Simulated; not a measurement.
# ZrB (Fm-3m): notebook, part 2 of 2

The steps go on from the part before.

## 5. Single point, PBE

Input file input.yaml:

```yaml
crystal:
  lattice:
    - [0.0, 2.325, 2.325]
    - [2.325, 0.0, 2.325]
    - [2.325, 2.325, 0.0]
  atoms:
    - { symbol: Zr, position: [0.0, 0.0, 0.0] }
    - { symbol: B, position: [0.5, 0.5, 0.5] }
hamiltonian:
  xc: pbe
  pseudopotentials: { kind: paw }
kpoints:
  mp_grid: { grid: [10, 10, 10] }
scf:
  occupations: { method: gaussian, width: 0.023 }
output:
  forces: true
  stress: true
  eigenvalues: true
```

Potentials or basis: built-in PAW.

Started as:

```bash
dft run input.yaml --threads 2 --pin off --max-ram 5632MiB --backend cpu --events-out ev --progress --plain --runs-dir out
```

Output:

```text
Warning: RAYON_NUM_THREADS=2 ignored (pool sized by the plan → 2); use --threads N
Engine: dft, x86_64-unknown-linux-gnu
Pseudopotentials: kind: paw
Pseudopotential: Zr, paw, valence charge 12, recommended cutoff 420 eV (normal), Zr.paw
Pseudopotential: B, paw, valence charge 3, recommended cutoff 420 eV (normal), B.paw
Functional definition: PBE
  parameter kappa = 0.804
  parameter beta = 0.06672455060314922
  exchange = pbe_x(kappa = kappa, mu = beta*pi^2/3)
  correlation = pbe_c(beta = beta)
Crystal: 2 atoms, lattice volume = 25.136 Å³
Basis set: ecut = 420 eV, 531 PW (Γ), exchange–correlation on 48×48×48 points (8 copies of the dense FFT grid, shifted against one another)
Bands: 12, of which v1, the nominal top of the filled ones, is band 8 counted from 1 (7 counted from 0)
Symmetry: 48 space group operations
Space group: Fm-3m (ITA 225), of the structure as read, at distance tolerance 2.9e-5 Å
k-points: 47 of 1000
Non-local potential: Zr, projectors of the file, l = 0: 3, l = 1: 2, l = 2: 2, l = 3: 2
Non-local potential: B, projectors of the file, l = 0: 2, l = 1: 2, l = 2: 1
PAW form: soft (Blöchl's): semilocal exchange-correlation on the pseudo side does not see the compensation charge
PAW one-centre angular grid: Zr, 590 points (default); XC on 64 Gauss nodes
PAW one-centre angular grid: B, 110 points (default); XC on 64 Gauss nodes
Initial density: superposition of atomic densities (neutral atoms: chi_scale 0, normalization atom), corrected by the library's trained network
Initial wavefunctions: pseudopotential atomic-orbital guess
Functional: x = pbe(κ = 0.804, μ = 0.2195149727645171), c = pbe(β = 0.06672455060314922)
SCF iter   1: F=—  HF=-4340.119692 eV  |F-HF|=—  |Δ(HF+E_count)|=         —  Δρ=3.88e-3  dr2=3.59e-3  ethr=1.77e-3  ⟨swp⟩=5.6  Hψ=2881  notcnv=0
preconditioner: auto → none  [insulator: Δε(μ)=0.072 eV  Ē_g=18.345 eV  σ=0.023 eV  W_gap=0.83  n_scr=8 (ndim 8)  ℏωp=26.7 eV  f_vac=0.000  D(μ)=1.48/eV (n_scr^D=14)  ε∞_Penn≈3.1]
SCF iter   2: F=—  HF=-4340.118877 eV  |F-HF|=—  |Δ(HF+E_count)|=   8.14e-4  Δρ=1.69e-3  dr2=4.90e-4  ethr=2.39e-5  ⟨swp⟩=2.7  Hψ=1315  notcnv=0  defer=28
SCF iter   3: F=—  HF=-4340.118843 eV  |F-HF|=—  |Δ(HF+E_count)|=   3.43e-5  Δρ=4.21e-4  dr2=4.04e-5  ethr=3.27e-6  ⟨swp⟩=2.2  Hψ=705  notcnv=0  defer=28
SCF iter   4: F=—  HF=-4340.118840 eV  |F-HF|=—  |Δ(HF+E_count)|=   3.19e-6  Δρ=1.12e-4  dr2=3.67e-6  ethr=2.69e-7  ⟨swp⟩=2.1  Hψ=721  notcnv=0  defer=28
iter 5 did not close the SCF: its close was put off for the readings that it lacked (scf_convergence_deferred on its scf_iter line)
SCF iter   5: F=-4340.118839 eV  HF=-4340.118839 eV  |F-HF|=1.15e-8  |Δ(HF+E_count)|=   8.11e-7  Δρ=2.27e-5  dr2=4.64e-8  ethr=2.45e-8  ⟨swp⟩=2.1  Hψ=693  notcnv=0  defer=28
SCF iter   6: F=-4340.118839 eV  HF=-4340.118839 eV  |F-HF|=8.37e-11  |Δ(HF+E_count)|=   2.45e-8  Δρ=1.28e-6  dr2=2.89e-10  ethr=3.09e-10  ⟨swp⟩=3.6  Hψ=2196  notcnv=0
SCF 1 converged in 6 iterations: F = -4340.118839 eV  dr2 = 2.89e-10
SCF converged after 6 iterations
Free energy (F): -4340.118839 eV
Harris-Foulkes:  -4340.118839 eV  (|F-HF|=8.37e-11)
Internal energy: -4340.118434 eV  (E = F + TS)
E sigma→0 (E₀):  -4340.118636 eV
Entropy (-TS):   -0.000405 eV (-0.203 meV/atom)
Fermi energy:    14.550824 eV
--- Per-component energies (eV) ---
  E_band       = -41.915578
  E_kinetic    = 388.571395
  E_local      = -561.295500  (includes V_loc(G=0)·N_el)
  E_nonlocal   = 92.670054
  E_hartree    = 177.340166
  E_xc         = -196.876478
  E_vxc        = -233.194668  (∫ρ·V_xc dr)
  E_paw        = -3032.901565  (= ΣΔE_a)
  E_vpaw       = -83.346921  (= ΣTr[D̂ρ^β])
  E_aug_tail   = 0.000018  (compensation charges beyond the density's cutoff)
  E_ewald      = -1207.626524
  E_smearing   = -0.000405  (= −TS)
  E_closure    = 0.000000  (closes the sum)
  Σ components = -4340.118839   (vs F -4340.118839, Δ=0.00e0)
--- Forces (eV/Å), atoms counted from 1 ---
  atom   1  Zr    -0.00000000     0.00000000     0.00000000
  atom   2  B      0.00000000    -0.00000000    -0.00000000
  max |Σ_I F_I| component: 4.27e-31 eV/Å
--- Stress (GPa, compression-positive) ---
       34.452215      -0.000000       0.000000
        0.000000      34.452215      -0.000000
        0.000000      -0.000000      34.452215
  P = ⅓ Tr σ = 34.4522 GPa (344.522 kbar)
--- Band table (eV; the first three rows and the last of 47) ---
  k-point 0: bands = ["-32.1991", "-9.9461", "-9.9461", "-9.9461", "6.2255", "16.4860", "16.4860", "16.4860", "18.2623", "18.2623", "18.3595", "18.3595"]
  k-point 1: bands = ["-32.1878", "-10.0445", "-9.9552", "-9.9552", "6.4979", "15.7133", "16.1786", "16.1786", "17.1560", "17.1560", "18.7375", "20.3107"]
  k-point 2: bands = ["-32.1578", "-10.2942", "-9.9788", "-9.9788", "7.2474", "14.3616", "14.9597", "14.9597", "17.6732", "17.6732", "19.2141", "22.5616"]
  k-point 46: bands = ["-32.0377", "-10.6280", "-10.4653", "-10.2889", "8.9209", "13.4763", "13.7435", "13.8621", "18.9824", "20.4600", "21.5096", "22.7164"]
```

Wall time 0.5 s (2 threads of Intel Xeon Platinum 8488C (Sapphire Rapids), shared host); peak memory 0.35 GiB.

What came out:

```
Free energy            : -4340.1188 eV
Pressure               : 34.5 GPa
Band gap on the k mesh : none (metal or under the smearing width)
```

Caveat: the pressure on the cell as given is tens of GPa.

## 6. Single point, PBE

Changes to input.yaml since step 5:

```diff
@@ -14,3 +14,3 @@
 scf:
-  occupations: { method: gaussian, width: 0.023 }
+  occupations: { method: gaussian, width: 0.024 }
 output:
```

Potentials or basis: built-in PAW.

Started as:

```bash
dft run input.yaml --threads 2 --pin off --max-ram 5632MiB --backend cpu --events-out ev --progress --plain --runs-dir out
```

Run time: 0.48 s. Hardware: 2 threads of Intel Xeon Platinum 8488C (Sapphire Rapids), shared host; peak memory 0.36 GiB.

Results (log left out):

```yaml
Free_energy: -4340.1189 eV
Pressure: 34.5 GPa
Band_gap_on_the_k_mesh: none (metal or under the smearing width)
```

Levels at points of the mesh, in eV from the Fermi level:
```csv
k point,band 6,band 7,band 8,band 9,band 10,band 11
"(0.00, 0.00, 0.00)",1.94,1.94,1.94,3.71,3.71,3.81
"(0.00, 0.00, -0.50)",-3.61,-1.41,-1.41,5.78,5.78,7.38
"(0.00, -0.50, -0.50)",-1.11,-0.29,2.54,2.54,5.49,6.95
```

Caveat: the pressure on the cell as given is tens of GPa.

## 7. Overview

```csv
smearing,gap on the mesh (eV),pressure (GPa)
gaussian 0.02 eV,none,34.5
gaussian 0.021 eV,none,34.5
gaussian 0.022 eV,none,34.5
gaussian 0.023 eV,none,34.5
gaussian 0.024 eV,none,34.5
```

Alike in all rows: task single point; level PBE; potentials or basis built-in PAW; no spin polarisation; cell as given; k mesh 10 × 10 × 10; cutoff (eV) 420.

Every run on the cell as given and a fine mesh finds a metal.

Caveats: the pressure on the cell as given is tens of GPa.

Absolute energies hang on the potentials; compare differences alone.
